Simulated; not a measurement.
A plane-wave DFT run (scalar-relativistic PAW potentials unless the input names others): input and command.

```yaml
crystal:
  lattice:
    - [3.840241632, 0.0, 0.0]
    - [0.0, 3.840241632, 0.0]
    - [0.0, 0.0, 3.840241632]
  atoms:
    - { symbol: "Y", position: [0.5, 0.5, 0.5] }
    - { symbol: Tl, position: [0.0, 0.0, 0.0] }
basis:
  ecutwfc: 420
kpoints:
  mp_grid: { grid: [12, 12, 12] }
hamiltonian:
  xc: pbe
scf:
  occupations: { method: gaussian, width: 0.005 }
output:
  forces: true
  eigenvalues: true
  stress: true
```

```bash
dft run input.yaml --threads 1 --pin off --max-ram 2560MiB --backend cpu --events-out ev --progress --plain --runs-dir out
```

Abridged log:
```
Basis set: ecut = 420 eV, 1141 PW (Γ), exchange–correlation on 54×54×54 points (8 copies of the dense FFT grid, shifted against one another)
Bands: 16, of which v1, the nominal top of the filled ones, is band 12 counted from 1 (11 counted from 0)
Symmetry: 48 space group operations
k-points: 84 of 1728
SCF iter   1: F=—  HF=-15293.571832 eV  |F-HF|=—  |Δ(HF+E_count)|=         —  Δρ=2.01e-3  dr2=5.21e-3  ethr=1.77e-3  ⟨swp⟩=6.0  Hψ=6170  notcnv=0
SCF iter   2: F=—  HF=-15293.570332 eV  |F-HF|=—  |Δ(HF+E_count)|=   1.50e-3  Δρ=1.22e-3  dr2=2.09e-3  ethr=2.17e-5  ⟨swp⟩=2.8  Hψ=3052  notcnv=0  defer=8
SCF iter   3: F=—  HF=-15293.569686 eV  |F-HF|=—  |Δ(HF+E_count)|=   6.46e-4  Δρ=3.38e-4  dr2=4.42e-5  ethr=8.71e-6  ⟨swp⟩=2.0  Hψ=2573  notcnv=0  defer=8
SCF iter   4: F=—  HF=-15293.569679 eV  |F-HF|=—  |Δ(HF+E_count)|=   7.71e-6  Δρ=1.09e-4  dr2=4.31e-6  ethr=1.84e-7  ⟨swp⟩=2.1  Hψ=2292  notcnv=0  defer=8
SCF iter   5: F=—  HF=-15293.569678 eV  |F-HF|=—  |Δ(HF+E_count)|=   1.73e-7  Δρ=1.40e-5  dr2=1.84e-7  ethr=1.80e-8  ⟨swp⟩=2.0  Hψ=2271  notcnv=0  defer=8
SCF iter   6: F=-15293.569678 eV  HF=-15293.569678 eV  |F-HF|=6.64e-10  |Δ(HF+E_count)|=   1.14e-8  Δρ=3.32e-6  dr2=5.31e-9  ethr=4.17e-10  ⟨swp⟩=4.4  Hψ=4207  notcnv=0
SCF 1 converged in 6 iterations: F = -15293.569678 eV  dr2 = 5.31e-9
SCF converged after 6 iterations
Free energy (F): -15293.569678 eV
Harris-Foulkes:  -15293.569678 eV  (|F-HF|=6.64e-10)
Internal energy: -15293.569627 eV  (E = F + TS)
E sigma→0 (E₀):  -15293.569653 eV
Entropy (-TS):   -0.000051 eV (-0.026 meV/atom)
Fermi energy:    11.129111 eV
--- Forces (eV/Å), atoms counted from 1 ---
  atom   1  Y      0.00000000     0.00000000     0.00000000
  atom   2  Tl     0.00000000     0.00000000     0.00000000
--- Stress (GPa, compression-positive) ---
       -1.530559       0.000000       0.000000
        0.000000      -1.530559       0.000000
        0.000000       0.000000      -1.530559
  P = ⅓ Tr σ = -1.5306 GPa (-15.306 kbar)
```

Apart from outputs and empty bands, the input differs from a reference run on usual settings in scf.occupations.width: 0.1 → 0.005. The reference, at the same geometry (not necessarily relaxed), gave pressure -1.51 GPa, largest force 0.000 eV/Å, no gap on the mesh. This run converged in 6 SCF iterations (reference: 6) with an energy at zero smearing 0.15 meV/atom above the reference's, pressure -1.53 GPa, largest force 0.000 eV/Å, no gap on the mesh. Its k mesh, for so narrow a smearing in a metal, is looser than usual, yet energy, pressure and forces hardly moved.

The run took 3.9 s on 1 thread of Arm Neoverse V1, with other jobs on the host, peak memory 0.35 GiB.